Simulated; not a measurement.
# LaAlGe (I4_1md): equation of state

One table from this session's results is given with a row withheld; the runs are named, their logs left out.

Computed with an electronic-structure code (DFT r²SCAN, scalar-relativistic, plane waves, PAW, unless a step's input says otherwise).

## The starting structure

The structure is tetragonal, space group I4_1md (No. 109). Conventional cell: a = 4.381 Å, b = 4.381 Å, c = 14.750 Å, α = 90.00°, β = 90.00°, γ = 90.00°. Around La (site symmetry 2mm) lie 6 Ge at 3.29 to 3.34 Å and 6 Al at 3.30 to 3.33 Å. Around Al (site symmetry 2mm) lie 3 Ge at 2.46 to 2.51 Å. Ge (site symmetry 2mm) has 3 Al at 2.46 to 2.51 Å as nearest neighbours.

Coordinates:

```xyz
6
Lattice="-2.1905 2.1905 7.3750 2.1905 -2.1905 7.3750 2.1905 2.1905 -7.3750" Properties=species:S:1:pos:R:3 pbc="T T T"
La    0.0000    0.0000   -0.0041
La    0.0000    2.1905    3.6834
Al    0.0000    0.0000    8.5967
Al    2.1905    0.0000    4.9092
Ge    0.0000    0.0000    6.1323
Ge    2.1905    0.0000    2.4448
```

An earlier run at r²SCAN left this cell at 23.591 Å³/atom and -0.06 GPa (12×12×12 mesh).

Volume factors to run: 0.980, 1.020, 0.960, 1.040.

Set-up of the first run:

The input, input.yaml:

```yaml
crystal:
  lattice:
    - [-2.1757492192, 2.1757492192, 7.3255037397]
    - [2.1757492192, -2.1757492192, 7.3255037397]
    - [2.1757492192, 2.1757492192, -7.3255037397]
  atoms:
    - { symbol: La, position: [-0.0002761847, -0.0002761847, 0.0] }
    - { symbol: La, position: [0.7497238153, 0.2497238153, 0.5] }
    - { symbol: Al, position: [0.582828555, 0.582828555, 0.0] }
    - { symbol: Al, position: [0.332828555, 0.832828555, 0.5] }
    - { symbol: Ge, position: [0.4157476296, 0.4157476296, 0.0] }
    - { symbol: Ge, position: [0.1657476296, 0.6657476296, 0.5] }
basis:
  ecutwfc: 500
  ecutrho_ratio: 4
kpoints:
  mp_grid: { grid: [12, 12, 12] }
hamiltonian:
  xc: r2scan
scf:
  occupations: { method: gaussian, width: 0.05 }
output:
  forces: true
  stress: true
  eigenvalues: true
relax:
  f_tol: 0.01
  max_steps: 40
  cell: { stress_tol: 0.1, fix: [volume] }
```

Launch:

```bash
> dft run input.yaml --threads 4 --pin off --max-ram 10240MiB --backend cpu --events-out ev --progress --plain --runs-dir out
```

Among the steps run: At 0.980 of the relaxed volume; At 1.020 of the relaxed volume; Volume × 0.960; Volume × 1.040.

One of the session's tables, all rows but one given; the rest of the session is left out.

It belongs to the step «Energy and pressure against volume». 

```
volume (Å³/atom)  energy (meV/atom)  pressure (GPa)
          22.647               9.00            3.25
          23.119               2.06            1.50
          23.591               0.00           -0.06
          24.062                  ?               ?
          24.534               8.50           -2.70
```

**Question.** Estimate the row for volume (Å³/atom) = 24.062.

Worked estimate for «energy (meV/atom)». A straight line through the neighbours (23.591, 0.00) and (24.534, 8.50) gives 0.00 + (8.50 − 0.00) × (24.062 − 23.591) / (24.534 − 23.591) = 4.25; a parabola fitted to 3 rows on both sides gives 2.14.

The run gave: energy (meV/atom): 2.30; pressure (GPa): -1.47. In «energy (meV/atom)» the line misses by +1.95 and the parabola by -0.16.

Wall times with 6 atoms in the input, where recorded: r2SCAN fixed-volume relaxation (4 runs), 2.5 to 2.9 min each; r2SCAN single point, 3.9 min. They ran on 4 threads of Intel Xeon at 2.7 GHz. This isn't a like-for-like benchmark. The hosts were shared, and the program was a development build.
